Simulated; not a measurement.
# VClO: one geometry, two states

An SCF can end in more than one state. Here VClO, a database entry, slightly rescaled, is run from each state found earlier: which lies lowest, and what else changes?

All numbers below are computed with an electronic-structure code (DFT, PBE, with U_eff = 1.93 eV on V d, plane waves, PAW).

### 1 The structure

Symmetry: Pmmn, No. 59, orthorhombic system. The conventional cell has a = 3.299 Å, b = 3.779 Å, c = 7.907 Å, α = 90.00°, β = 90.00°, γ = 90.00°. V (site symmetry mm2) has 4 O at 1.97 to 2.08 Å and 2 Cl at 2.36 Å as nearest neighbours. Cl (site symmetry mm2) is surrounded by 2 V at 2.36 Å. Around O (site symmetry mm2) lie 4 V at 1.97 to 2.08 Å.

Structure file:

```
V Cl O
1.0
     7.55727    0.00000    0.00000
     0.00000    3.29881    0.00000
     0.00000    0.00000    7.90714
V Cl O
4 4 4
Direct
  0.00000 0.50000 0.11480
  0.50000 0.50000 0.11480
  0.25000 0.00000 0.88520
  0.75000 0.00000 0.88520
  0.00000 0.00000 0.32790
  0.50000 0.00000 0.32790
  0.25000 0.50000 0.67210
  0.75000 0.50000 0.67210
  0.00000 0.00000 0.95420
  0.50000 0.00000 0.95420
  0.25000 0.50000 0.04580
  0.75000 0.50000 0.04580
```

The states: A, V1 up, V2 down, V3 up, V4 down (collinear spin); B, V1 up, V2 up, V3 up, V4 up (collinear spin). Each run reads its own saved solution as saved_state.

### 2 State A: the run

Input file input.yaml:

```yaml
crystal:
  lattice:
    - [7.5572655, 0.0, 0.0]
    - [0.0, 3.29880637, 0.0]
    - [0.0, 0.0, 7.9071389]
  atoms:
    - { symbol: V, position: [0.0, 0.5, 0.1148], spin: 2.0 }
    - { symbol: V, position: [0.5, 0.5, 0.1148], spin: -2.0 }
    - { symbol: V, position: [0.25, 0.0, 0.8852], spin: 2.0 }
    - { symbol: V, position: [0.75, 0.0, 0.8852], spin: -2.0 }
    - { symbol: Cl, position: [0.0, 0.0, 0.3279] }
    - { symbol: Cl, position: [0.5, 0.0, 0.3279] }
    - { symbol: Cl, position: [0.25, 0.5, 0.6721] }
    - { symbol: Cl, position: [0.75, 0.5, 0.6721] }
    - { symbol: O, position: [0.0, 0.0, 0.9542] }
    - { symbol: O, position: [0.5, 0.0, 0.9542] }
    - { symbol: O, position: [0.25, 0.5, 0.0458] }
    - { symbol: O, position: [0.75, 0.5, 0.0458] }
kpoints:
  mp_grid: { grid: [3, 6, 3], shift: [0, 0, 0] }
  band_path:
    path:
      - [0.0, 0.0, 0.0]
      - [0.0, -0.5, 0.0]
      - [1.0, -0.5, 0.0]
      - [1.0, 0.0, 0.0]
      - [0.0, 0.0, 0.0]
      - [0.0, 0.0, 0.5]
      - [0.0, -0.5, 0.5]
      - [1.0, -0.5, 0.5]
      - [1.0, 0.0, 0.5]
      - [0.0, 0.0, 0.5]
      - [0.0, -0.5, 0.0]
    npoints: 7
magnetization:
  spin_polarized: true
scf:
  occupations: { method: fermi_dirac }
  lower_state_search: "off"
  max_iter: 200
hamiltonian:
  pseudopotentials: { kind: paw }
  xc: pbe
  hubbard:
    projectors: all-electron-ortho-atomic
    sites: [{ species: V, l: d, u_eff: 1.93 }]
basis:
  ecutwfc: 420
  fft_grid_basis: typed
output:
  forces: true
  stress: true
  eigenvalues: true
  bader: true
  populations: true
  elf: true
  write_potential: true
  volumetric_format: npy
  dos:
    e_range: [-12, 8]
    de: 0.05
    projected: { site_lists: { Cl: [Cl], O: [O], V: [V] } }
checkpoint:
  read: saved_state
```

Run with:

```bash
> dft run input.yaml --threads 2 --pin off --max-ram 5120MiB --backend cpu --events-out ev --progress --plain --runs-dir out
```

Log:

```text
Warning: checkpoint.read: basis.xc_grid differs: saved 1, current 2 (points along each axis for each point of the dense box; where the key is left out runs that use forces, runs that use the stress, dielectric runs by a finite field, finite-displacement phonons, runs of phonons.displacement_patterns under a GGA or a meta-GGA, phonons by method: dfpt, dielectric runs by the response, runs on support functions, runs on PAW files under a meta-GGA or a hybrid on one, runs at kind: all_electron or under a hybrid on a GGA, runs under a text's formulas of a gradient, and runs on PAW files that evaluate rPW86 or Becke's exchange or LYP's correlation can take a finer level, which can go by the root key accuracy; a number is taken as typed: the saved number, typed, holds this deck to the state's level, where the deck is accepted there); the SCF iterates at this deck's level from the saved density; a trajectory continued from that state goes on on another energy surface; basis.xc_grid: 1, typed and accepted, keeps it on the saved one
Warning: RAYON_NUM_THREADS=2 ignored (pool sized by the plan → 2); use --threads N
V: projections on atomic orbitals take those of the free atom [Ne] 3s2 3p6 3d3 4s2, of charge +0.00 (hamiltonian.pseudopotentials.projection_atoms); the dataset's partial waves leave at most 5.8e-7 of an orbital's norm unspanned inside its sphere
Cl: projections on atomic orbitals take those of the free atom [Ne] 3s2 3p5, of charge +0.00 (hamiltonian.pseudopotentials.projection_atoms); the dataset's partial waves leave at most 2.1e-7 of an orbital's norm unspanned inside its sphere
O: projections on atomic orbitals take those of the free atom [He] 2s2 2p4, of charge +0.00 (hamiltonian.pseudopotentials.projection_atoms); the dataset's partial waves leave at most 1.9e-8 of an orbital's norm unspanned inside its sphere
Engine: dft, aarch64-unknown-linux-gnu
Pseudopotentials: kind: paw
Pseudopotential: V, paw, valence charge 13, recommended cutoff 420 eV (normal), V.paw
Pseudopotential: Cl, paw, valence charge 7, recommended cutoff 420 eV (normal), Cl.paw
Pseudopotential: O, paw, valence charge 6, recommended cutoff 420 eV (normal), O.paw
Functional definition: PBE
  parameter kappa = 0.804
  parameter beta = 0.06672455060314922
  exchange = pbe_x(kappa = kappa, mu = beta*pi^2/3)
  correlation = pbe_c(beta = beta)
Crystal: 12 atoms, lattice volume = 197.125 Å³
Basis set: ecut = 420 eV, 3873 PW (Γ), exchange–correlation on 108×48×108 points (8 copies of the dense FFT grid, shifted against one another)
Bands: 68, of which v1, the nominal top of the filled ones, is band 52 counted from 1 (51 counted from 0)
Symmetry: 4 space group operations
Space group: P21/m (ITA 11), of the structure as read, at distance tolerance 5.8e-5 Å
Magnetic group: BNS 11.55 (UNI 62), of the structure as read, at distance tolerance 5.8e-5 Å
k-points: 20 of 54
Non-local potential: V, projectors of the file, l = 0: 3, l = 1: 2, l = 2: 3, l = 3: 1
Non-local potential: Cl, projectors of the file, l = 0: 2, l = 1: 2, l = 2: 2
Non-local potential: O, projectors of the file, l = 0: 2, l = 1: 2, l = 2: 1
PAW form: soft (Blöchl's): semilocal exchange-correlation on the pseudo side does not see the compensation charge
PAW one-centre angular grid: V, 590 points (default); XC on 64 Gauss nodes
PAW one-centre angular grid: Cl, 110 points (default); XC on 64 Gauss nodes
PAW one-centre angular grid: O, 110 points (default); XC on 64 Gauss nodes
Initial density: read from a saved state, or passed on in memory by an earlier SCF of this step, an earlier step, the calling program or the single point that the run made first
Starting moments: Σ|m| = 8 μB on 4 of 12 sites; this step starts from the density that it was given
Initial wavefunctions: pseudopotential atomic-orbital guess
Functional: x = pbe(κ = 0.804, μ = 0.2195149727645171), c = pbe(β = 0.06672455060314922)
the translation (0.5, 0, 0) carries every atom to within crystal.symmetry.tolerance of an atom of its element with the starting moment reversed, but both spin channels are solved: the run starts from a saved state that isn't shown to keep it, or this solve from the single point that its walk made first
iter 1 solved again at ethr=9.68e-6 eV; its pass at ethr=3.10e-3 eV (dr2=1.01e-2 eV) is discarded
SCF iter   1: F=—  HF=-18243.660063 eV  |F-HF|=—  |Δ(HF+E_count)|=         —  Δρ=5.21e-3 (↑5.21e-3 ↓5.21e-3)  dr2=1.05e-2  dr2_m=2.03e-2  M=-0.000 μB ∫|m|=8.169 μB  β_m=1.00  ethr=9.68e-6  ⟨swp⟩=2.5  Hψ=14992  notcnv=0
preconditioner: auto → Resta (q_TF=auto, 2.452 Å⁻¹)  ε∞=6.5  [insulator: Δε(μ)=1.282 eV  Ē_g=9.609 eV  σ=0.100 eV  W_gap=1.00  n_scr=44 (ndim 8)  ℏωp=22.4 eV  f_vac=0.115  D(μ)=0.03/eV (n_scr^D=0)  ε∞_Penn≈6.5]
spin=Collinear: Resta preconditioning applied to the charge; magnetization (m = ρ↑ − ρ↓) channel mixes plain (no charge-response kernel on spin).
SCF iter   2: F=—  HF=-18243.958721 eV  |F-HF|=—  |Δ(HF+E_count)|=   2.99e-1  Δρ=2.86e-3 (↑2.86e-3 ↓2.86e-3)  dr2=5.53e-3  dr2_m=2.44e-4  M=0.000 μB ∫|m|=8.161 μB  β_m=1.00  ethr=9.68e-6  ⟨swp⟩=3.0  Hψ=5474  notcnv=0
SCF iter   3: F=—  HF=-18244.120148 eV  |F-HF|=—  |Δ(HF+E_count)|=   1.61e-1  Δρ=7.61e-4 (↑7.61e-4 ↓7.61e-4)  dr2=5.27e-4  dr2_m=1.92e-5  M=-0.000 μB ∫|m|=8.162 μB  β_m=0.30  ethr=5.31e-6  ⟨swp⟩=2.0  Hψ=4506  notcnv=0
SCF iter   4: F=—  HF=-18244.138048 eV  |F-HF|=—  |Δ(HF+E_count)|=   1.79e-2  Δρ=1.64e-4 (↑1.64e-4 ↓1.64e-4)  dr2=9.68e-5  dr2_m=1.17e-5  M=-0.000 μB ∫|m|=8.162 μB  β_m=1.00  ethr=5.07e-7  ⟨swp⟩=2.0  Hψ=4632  notcnv=0
SCF iter   5: F=—  HF=-18244.138548 eV  |F-HF|=—  |Δ(HF+E_count)|=   5.00e-4  Δρ=5.99e-5 (↑5.99e-5 ↓5.99e-5)  dr2=3.26e-5  dr2_m=3.90e-7  M=0.000 μB ∫|m|=8.163 μB  β_m=1.00  ethr=9.31e-8  ⟨swp⟩=2.0  Hψ=4400  notcnv=0
SCF iter   6: F=—  HF=-18244.138594 eV  |F-HF|=—  |Δ(HF+E_count)|=   4.57e-5  Δρ=3.23e-5 (↑3.23e-5 ↓3.23e-5)  dr2=6.76e-6  dr2_m=8.60e-8  M=-0.000 μB ∫|m|=8.164 μB  β_m=1.00  ethr=3.13e-8  ⟨swp⟩=2.0  Hψ=3872  notcnv=0
SCF iter   7: F=—  HF=-18244.138610 eV  |F-HF|=—  |Δ(HF+E_count)|=   1.63e-5  Δρ=1.35e-5 (↑1.35e-5 ↓1.35e-5)  dr2=1.91e-6  dr2_m=1.82e-8  M=-0.000 μB ∫|m|=8.164 μB  β_m=0.30  ethr=6.50e-9  ⟨swp⟩=2.0  Hψ=3814  notcnv=0
Mixer restart at iter 7: flushing history
spin-set hold released at iteration 7 (site moments contracting): the magnetisation degrees of freedom join the quasi-Newton model from the next iteration; the mixer history was flushed
SCF iter   8: F=—  HF=-18244.138612 eV  |F-HF|=—  |Δ(HF+E_count)|=   1.93e-6  Δρ=1.06e-5 (↑1.06e-5 ↓1.06e-5)  dr2=1.25e-6  dr2_m=1.56e-8  M=-0.000 μB ∫|m|=8.164 μB  β_m=0.65  ethr=1.83e-9  ⟨swp⟩=1.0  Hψ=2720  notcnv=0
SCF iter   9: F=—  HF=-18244.138616 eV  |F-HF|=—  |Δ(HF+E_count)|=   3.34e-6  Δρ=7.15e-6 (↑7.15e-6 ↓7.15e-6)  dr2=2.62e-7  dr2_m=2.92e-8  M=-0.000 μB ∫|m|=8.164 μB  β_m=0.82  ethr=1.20e-9  ⟨swp⟩=2.0  Hψ=3938  notcnv=0
SCF iter  10: F=—  HF=-18244.138616 eV  |F-HF|=—  |Δ(HF+E_count)|=   5.00e-7  Δρ=7.36e-6 (↑7.36e-6 ↓7.35e-6)  dr2=2.36e-7  dr2_m=2.34e-8  M=0.000 μB ∫|m|=8.164 μB  β_m=0.91  ethr=9.62e-11  ⟨swp⟩=8.5  Hψ=15655  notcnv=0
SCF iter  11: F=-18244.138616 eV  HF=-18244.138616 eV  |F-HF|=2.54e-8  |Δ(HF+E_count)|=   2.50e-7  Δρ=4.24e-6 (↑4.24e-6 ↓4.24e-6)  dr2=5.28e-8  dr2_m=1.11e-8  M=-0.000 μB ∫|m|=8.164 μB  ethr=9.62e-11  ⟨swp⟩=6.1  Hψ=16994  notcnv=0
SCF 1 converged in 11 iterations: F = -18244.138616 eV  dr2 = 5.28e-8
NSCF: frozen V_eff on 71 k-points
the translation (0.5, 0, 0) carries every atom to within crystal.symmetry.tolerance of an atom of its element with the starting moment reversed, but both spin channels are solved: the SCF whose density it solves on was not solved under it
SCF converged after 11 iterations
Magnetization: -0.0000 μB (52.0000 up, 52.0000 down)
Absolute magnetization: 8.1633 μB (∫|ρ↑−ρ↓|, with the PAW one-centre terms)
Spin contamination: 4.0000 ħ² per cell (⟨S²⟩ above its minimum at these occupations)
Per-site moments (μB) at R_I (Å): [(1.5028381993770366, 0.8111881074209446), (-1.5028382052058114, 0.8111881074209446), (1.5028381993770354, 0.8111881074209446), (-1.502838205205811, 0.8111881074209446), (-0.004397556642401175, 0.9726426315445624), (0.00439754892766158, 0.9726426315445624), (-0.004397556642401193, 0.9726426315445623), (0.004397548927661695, 0.9726426315445623), (-0.00025529665539799886, 0.8111881074209446), (0.0002552984451374506, 0.8111881074209446), (-0.0002552966553982727, 0.8111881074209446), (0.0002552984451379251, 0.8111881074209446)]
Free energy (F): -18244.138616 eV
Harris-Foulkes:  -18244.138616 eV  (|F-HF|=2.54e-8)
Internal energy: -18244.136076 eV  (E = F + TS)
E sigma→0 (E₀):  -18244.137346 eV
Entropy (-TS):   -0.002540 eV (-0.212 meV/atom)
Fermi energy:    7.308628 eV
--- Per-component energies (eV) ---
  E_band       = -1183.913669
  E_kinetic    = 2685.967537
  E_local      = -12977.504459  (includes V_loc(G=0)·N_el)
  E_nonlocal   = 128.989028
  E_hartree    = 5712.879377
  E_xc         = -1242.726417
  E_vxc        = -1522.278280  (∫ρ·V_xc dr)
  E_hubbard    = 4.324528  (on-site DFT+U / exact-exchange correction)
  E_vhub       = -4.293803  (the Hubbard potential's part of the band-sum identity)
  E_paw        = -7722.592102  (= ΣΔE_a)
  E_vpaw       = -920.565838  (= ΣTr[D̂ρ^β])
  E_aug_tail   = 0.011435  (compensation charges beyond the density's cutoff)
  E_ewald      = -4833.485003
  E_smearing   = -0.002540  (= −TS)
  E_closure    = -0.000000  (closes the sum)
  Σ components = -18244.138616   (vs F -18244.138616, Δ=0.00e0)
--- Forces (eV/Å), atoms counted from 1 ---
  atom   1  V     -0.01965816     0.00000000     0.05943965
  atom   2  V     -0.01965844     0.00000000     0.05943976
  atom   3  V      0.01965816     0.00000000    -0.05943965
  atom   4  V      0.01965844     0.00000000    -0.05943976
  atom   5  Cl     0.00707951     0.00000000     0.30653271
  atom   6  Cl     0.00707952     0.00000000     0.30653268
  atom   7  Cl    -0.00707951     0.00000000    -0.30653271
  atom   8  Cl    -0.00707952     0.00000000    -0.30653268
  atom   9  O      0.11419936     0.00000000    -0.12599489
  atom  10  O      0.11419945     0.00000000    -0.12599493
  atom  11  O     -0.11419936     0.00000000     0.12599489
  atom  12  O     -0.11419945     0.00000000     0.12599493
  max |Σ_I F_I| component: 8.33e-17 eV/Å
--- Stress (GPa, compression-positive) ---
        3.505989       0.000000      -0.131445
        0.000000       5.665330       0.000000
       -0.131738       0.000000       4.695143
  P = ⅓ Tr σ = 4.6222 GPa (46.222 kbar)
--- Band table (eV; the first three rows and the last of 40) ---
  k-point 0 ↑: bands = ["-58.3510", "-58.3393", "-56.4865", "-56.4739", "-32.3503", "-32.3099", "-32.2883", "-32.2441", "-31.9800", "-31.9515", "-30.7487", "-30.6941", "-30.5891", "-30.5483", "-29.7714", "-29.7392", "-12.4736", "-11.5553", "-11.5550", "-11.2273", "-8.5020", "-8.3495", "-8.2972", "-8.2961", "0.8474", "0.8825", "1.1146", "1.2904", "1.5750", "1.7191", "1.7226", "1.8419", "2.1504", "2.1568", "3.1858", "3.3468", "3.4200", "3.4240", "3.9837", "3.9914", "4.0725", "4.0991", "4.1206", "4.2658", "4.2677", "4.4064", "4.4280", "4.8570", "5.5796", "5.9188", "5.9553", "6.3782", "8.5183", "8.5896", "9.2381", "9.4885", "9.6515", "9.7566", "9.8752", "9.9142", "9.9442", "10.2805", "10.3450", "10.5447", "10.9309", "10.9948", "11.0842", "11.1782"]
  k-point 1 ↑: bands = ["-58.3510", "-58.3393", "-56.4865", "-56.4739", "-32.3503", "-32.3099", "-32.2883", "-32.2441", "-31.9800", "-31.9515", "-30.7487", "-30.6941", "-30.5891", "-30.5483", "-29.7714", "-29.7392", "-12.4729", "-11.5552", "-11.5549", "-11.2273", "-8.5592", "-8.3034", "-8.2979", "-8.2833", "0.7580", "0.8837", "1.1658", "1.2644", "1.6866", "1.7243", "1.8180", "2.0289", "2.1497", "2.1561", "2.8589", "2.8605", "3.3076", "3.4120", "4.0314", "4.0709", "4.1652", "4.1918", "4.2678", "4.2831", "4.4000", "4.4706", "4.4919", "4.7840", "5.5833", "5.9176", "5.9502", "6.3764", "8.4731", "8.5621", "9.2576", "9.4809", "9.5960", "9.7612", "9.8815", "9.8903", "9.9191", "10.2968", "10.3948", "10.5077", "10.8740", "11.0236", "11.0806", "11.1824"]
  k-point 2 ↑: bands = ["-58.3490", "-58.3389", "-56.4845", "-56.4735", "-32.3421", "-32.3058", "-32.2870", "-32.2501", "-31.9967", "-31.9722", "-30.7418", "-30.6945", "-30.5846", "-30.5494", "-29.7912", "-29.7635", "-12.3550", "-11.5068", "-11.5066", "-11.2772", "-8.4104", "-8.2609", "-8.2127", "-8.2117", "0.8983", "0.9103", "1.0083", "1.0747", "1.5575", "1.6775", "1.7691", "2.0156", "2.3688", "2.3847", "2.9155", "3.2077", "3.4007", "3.4387", "3.5920", "3.6856", "3.7099", "3.7416", "3.9591", "4.0356", "4.1185", "4.1854", "4.3938", "4.4703", "6.0259", "6.1027", "6.3235", "6.4124", "8.4092", "8.4689", "9.3190", "9.5234", "9.5445", "9.7161", "9.7964", "9.9850", "9.9851", "10.2350", "10.4063", "10.4087", "10.6764", "10.8827", "11.2118", "11.2986"]
  k-point 19 ↓: bands = ["-58.3406", "-58.3406", "-56.4748", "-56.4748", "-32.2970", "-32.2970", "-32.2852", "-32.2852", "-32.0388", "-32.0388", "-30.7089", "-30.7089", "-30.5620", "-30.5620", "-29.8435", "-29.8435", "-11.6340", "-11.6340", "-11.4583", "-11.4583", "-8.0058", "-8.0058", "-7.9482", "-7.9482", "0.3275", "0.3275", "1.0535", "1.0535", "1.7488", "1.7488", "1.8664", "1.8664", "2.0657", "2.0657", "2.1603", "2.1603", "3.2633", "3.2633", "3.3607", "3.3607", "3.5995", "3.5995", "3.9084", "3.9084", "4.2083", "4.2083", "4.4349", "4.4349", "6.2990", "6.2990", "6.5907", "6.5907", "7.9365", "7.9365", "8.8451", "8.8451", "9.7566", "9.7566", "10.2618", "10.2618", "10.2823", "10.2823", "10.5541", "10.5541", "10.8372", "10.8372", "11.2932", "11.2932"]
Occupation matrices written to <dir>
--- Löwdin populations: 12 sites ---
  site symbol       q [e]    m [muB]
     0      V     11.7582     1.9715
     1      V     11.7582    -1.9715
     2      V     11.7582     1.9715
     3      V     11.7582    -1.9715
     4     Cl      7.3412    -0.0072
     5     Cl      7.3412     0.0072
     6     Cl      7.3412    -0.0072
     7     Cl      7.3412     0.0072
     8      O      6.7951    -0.0021
     9      O      6.7951     0.0021
    10      O      6.7951    -0.0021
    11      O      6.7951     0.0021
  spilling = 0.004057 (of n_electrons = 104.000000)
--- Bader charges: 12 sites ---
  site symbol  charge [e]  shift [e]    m [muB]
     0      V      1.8326     0.0004     1.8487
     1      V      1.8326     0.0004    -1.8487
     2      V      1.8326     0.0004     1.8487
     3      V      1.8326     0.0004    -1.8487
     4     Cl     -0.6024     0.0006     0.0471
     5     Cl     -0.6024     0.0006    -0.0471
     6     Cl     -0.6024     0.0006     0.0471
     7     Cl     -0.6024     0.0006    -0.0471
     8      O     -1.2302     0.0002     0.0399
     9      O     -1.2302     0.0002    -0.0399
    10      O     -1.2302     0.0002     0.0399
    11      O     -1.2302     0.0002    -0.0399
  estimated error of the sums over rays = 3.2e-4 e
```

It took 1.7 min on 2 threads of Arm Neoverse V2, shared host; peak memory 1.6 GiB.

### 3 What state A looks like

States per cell by energy window, from dos.tsv and pdos.tsv (tetrahedra; eV from the Fermi level):

```csv
from,to,total,up,down,Cl p,O p,V d
-8.0,-7.0,0.33,0.16,0.16,0.01,0.22,0.06
-7.0,-6.0,6.62,3.31,3.31,0.45,4.51,1.25
-6.0,-5.0,11.17,5.59,5.59,3.28,5.41,2.08
-5.0,-4.0,9.91,4.95,4.95,4.58,3.42,1.60
-4.0,-3.0,15.12,7.57,7.57,9.07,4.36,1.37
-3.0,-2.0,4.82,2.41,2.41,3.51,0.93,0.34
-2.0,-1.0,3.11,1.55,1.55,0.24,0.43,2.39
-1.0,0.0,4.89,2.44,2.44,0.52,0.61,3.69
0.0,1.0,2.36,1.18,1.18,0.07,0.13,2.10
1.0,2.0,4.84,2.42,2.42,0.21,0.21,4.21
2.0,3.0,10.71,5.37,5.37,0.70,0.74,8.73
```

On the mesh the valence top lies at -0.65 eV and the conduction bottom at 0.63 eV on this scale.

Gathered by element (positive charge: electrons given up): Löwdin charges also hold the electrons that the projection spills.

```csv
element,atoms,Bader charge (e),Bader volume (Å³),Löwdin charge (e),"Bader moment, size (μB)"
V,4,+1.83,8.6,+1.24,1.85
Cl,4,-0.60,28.7,-0.34,0.05
O,4,-1.23,12.0,-0.79,0.04
```

Löwdin charges rest on a small set of atomic orbitals that misses 0.4 % of the electrons, so they need not add up to the cell's charge and can differ from Bader's even in sign.

Occupation eigenvalues of the Hubbard shells:

```csv
atom,shell,spin,eigenvalues
V1,d,up,0.15 0.26 0.27 0.99 0.99
V1,d,down,0.07 0.08 0.11 0.22 0.22
V2,d,up,0.07 0.08 0.11 0.22 0.22
V2,d,down,0.15 0.26 0.27 0.99 0.99
V3,d,up,0.15 0.26 0.27 0.99 0.99
V3,d,down,0.07 0.08 0.11 0.22 0.22
V4,d,up,0.07 0.08 0.11 0.22 0.22
V4,d,down,0.15 0.26 0.27 0.99 0.99
```

The main site moments: V1 up, V2 down, V3 up, V4 down.

(Continued in part 2 of 2.)
